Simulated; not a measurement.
## AlP with Mn replacing Al, one structure, two calculations

Cell: a supercell of AlP (zinc blende type, F-43m) built from an entry of the Crystallography Open Database (COD), with the ions relaxed around the defect (PBE).

```
CELL_PARAMETERS angstrom
0.00000 8.17650 8.17650
8.17650 0.00000 8.17650
8.17650 8.17650 0.00000
ATOMIC_POSITIONS crystal
Mn 0.99998 0.99998 0.00041
Al 0.00132 0.00132 0.33081
Al 0.00132 0.00132 0.66705
Al 0.00131 0.33063 0.00148
Al 0.00092 0.33303 0.33322
Al 0.00132 0.33052 0.66702
Al 0.00130 0.66682 0.00148
Al 0.00132 0.66676 0.33078
Al 0.00053 0.66650 0.66665
Al 0.33063 0.00131 0.00148
Al 0.33303 0.00092 0.33322
Al 0.33052 0.00132 0.66702
Al 0.33302 0.33302 0.00114
Al 0.33303 0.33303 0.33322
Al 0.33286 0.33286 0.66733
Al 0.33057 0.66680 0.00149
Al 0.33285 0.66715 0.33303
Al 0.33286 0.66714 0.66733
Al 0.66682 0.00130 0.00148
Al 0.66676 0.00132 0.33078
Al 0.66650 0.00053 0.66665
Al 0.66680 0.33057 0.00149
Al 0.66715 0.33285 0.33303
Al 0.66714 0.33286 0.66733
Al 0.66650 0.66650 0.00065
Al 0.66715 0.66715 0.33303
Al 0.66648 0.66648 0.66665
P 0.08369 0.08369 0.08388
P 0.08298 0.08298 0.41728
P 0.08358 0.08358 0.74948
P 0.08296 0.41706 0.08317
P 0.08299 0.41699 0.41724
P 0.08279 0.41642 0.75056
P 0.08363 0.74907 0.08384
P 0.08280 0.75040 0.41658
P 0.08279 0.75040 0.75056
P 0.41706 0.08296 0.08317
P 0.41699 0.08299 0.41724
P 0.41642 0.08279 0.75056
P 0.41703 0.41703 0.08318
P 0.41663 0.41663 0.41680
P 0.41661 0.41661 0.75035
P 0.41643 0.75039 0.08295
P 0.41662 0.75014 0.41679
P 0.41641 0.75040 0.75057
P 0.74907 0.08363 0.08384
P 0.75040 0.08280 0.41658
P 0.75040 0.08279 0.75056
P 0.75039 0.41643 0.08295
P 0.75014 0.41662 0.41679
P 0.75040 0.41641 0.75057
P 0.75039 0.75039 0.08295
P 0.75040 0.75040 0.41658
P 0.75000 0.75000 0.75014
```

Sites (sets of like atoms) are named by element and the number of their first atom in this list.

First run. Method: Kohn–Sham DFT, PBE, plane waves and PAW, scalar-relativistic, collinear spin, 420 eV cutoff, Γ-centred 2×2×2 k-points, Fermi–Dirac smearing 0.01 eV, cell charge -1. Start moments as typed (μB): 5 on each Mn, none on the rest.

| site | atom | V_zz (10²¹ V/m²) | η | m (μB) |
| --- | --- | --- | --- | --- |
| Mn | 1 | 0.026 | 0.72 | 3.70 |
| Al2 | 2 | -0.62 | 0.41 | 0.01 |
| Al4 | 4 | -0.61 | 0.41 | 0.01 |
| Al3 | 3 | -0.62 | 0.41 | 0.01 |
| Al7 | 7 | -0.61 | 0.41 | 0.01 |
| P28 | 28 | -2.81 | 0.00 | 0.02 |
| P29 | 29 | -0.50 | 0.51 | 0.01 |
| P30 | 30 | -2.80 | 0.00 | 0.02 |
| P31 | 31 | -0.51 | 0.50 | 0.01 |
| P32 | 32 | -0.50 | 0.52 | 0.01 |
| P34 | 34 | -2.80 | 0.00 | 0.02 |
| P35 | 35 | 0.17 | 0.48 | 0.00 |
| P43 | 43 | 0.17 | 0.49 | 0.00 |
| P53 | 53 | 0.17 | 0.49 | 0.00 |

Second run. The same atoms and settings, except that a Hubbard term is added (U = 3.9 eV on Mn d).

**Question.** What does the second run give?

**Answer.** 

```json
{"site": "Mn", "atom": "1", "V_zz": "0.025", "η": "0.72", "change of V_zz": "0.00", "m (μB)": "4.07"}
{"site": "Al2", "atom": "2", "V_zz": "-0.66", "η": "0.42", "change of V_zz": "-0.04", "m (μB)": "0.01"}
{"site": "Al4", "atom": "4", "V_zz": "-0.66", "η": "0.42", "change of V_zz": "-0.05", "m (μB)": "0.01"}
{"site": "Al3", "atom": "3", "V_zz": "-0.67", "η": "0.41", "change of V_zz": "-0.05", "m (μB)": "0.01"}
{"site": "Al7", "atom": "7", "V_zz": "-0.66", "η": "0.41", "change of V_zz": "-0.05", "m (μB)": "0.01"}
{"site": "P28", "atom": "28", "V_zz": "-3.31", "η": "0.00", "change of V_zz": "-0.50", "m (μB)": "0.00"}
{"site": "P29", "atom": "29", "V_zz": "-0.59", "η": "0.44", "change of V_zz": "-0.09", "m (μB)": "0.01"}
{"site": "P30", "atom": "30", "V_zz": "-3.30", "η": "0.00", "change of V_zz": "-0.50", "m (μB)": "0.00"}
{"site": "P31", "atom": "31", "V_zz": "-0.60", "η": "0.43", "change of V_zz": "-0.09", "m (μB)": "0.01"}
{"site": "P32", "atom": "32", "V_zz": "-0.59", "η": "0.44", "change of V_zz": "-0.09", "m (μB)": "0.01"}
{"site": "P34", "atom": "34", "V_zz": "-3.30", "η": "0.00", "change of V_zz": "-0.50", "m (μB)": "0.00"}
{"site": "P35", "atom": "35", "V_zz": "0.17", "η": "0.66", "change of V_zz": "0.00", "m (μB)": "0.00"}
{"site": "P43", "atom": "43", "V_zz": "0.18", "η": "0.67", "change of V_zz": "+0.01", "m (μB)": "0.00"}
{"site": "P53", "atom": "53", "V_zz": "0.17", "η": "0.68", "change of V_zz": "0.00", "m (μB)": "0.00"}
```

The largest change of V_zz is on P30, from -2.80 to -3.30. In per cent, |V_zz| changes by +8 on Al, +18 on P (all sites that start above 0.5). Where |V_zz| stays above 0.1, η moves most on P53, from 0.49 to 0.68. The table leaves out 14 of the 28 sites, with |V_zz| up to 0.18; their tensors move by 0.03 at most along any direction. The statements above cover all sites.

The defect repeats with the cell of 54 atoms, so it feels its images: sites between two images don't show the values beside a lone defect, and zeros or small values of η there can come from the images' arrangement. A uniform background compensates the cell's charge.
For the first run: The centre was started off its lattice site, so that it could distort. With a gap of 0.7 eV on this mesh, small gradients can still move by 0.1 × 10²¹ V/m² or more as the k-mesh gets denser.

Of two timed runs behind this (inputs of 54 atoms), the shorter took 90 s of wall time and the longer 3.4 min, on 4 threads of Arm Neoverse V2. Launch command: `dft run input.yaml --threads 4 --pin off --max-ram 10240MiB --backend cpu --events-out ev --progress --plain --runs-dir out`. The hosts were shared, so the times are rough. The program was a development build.
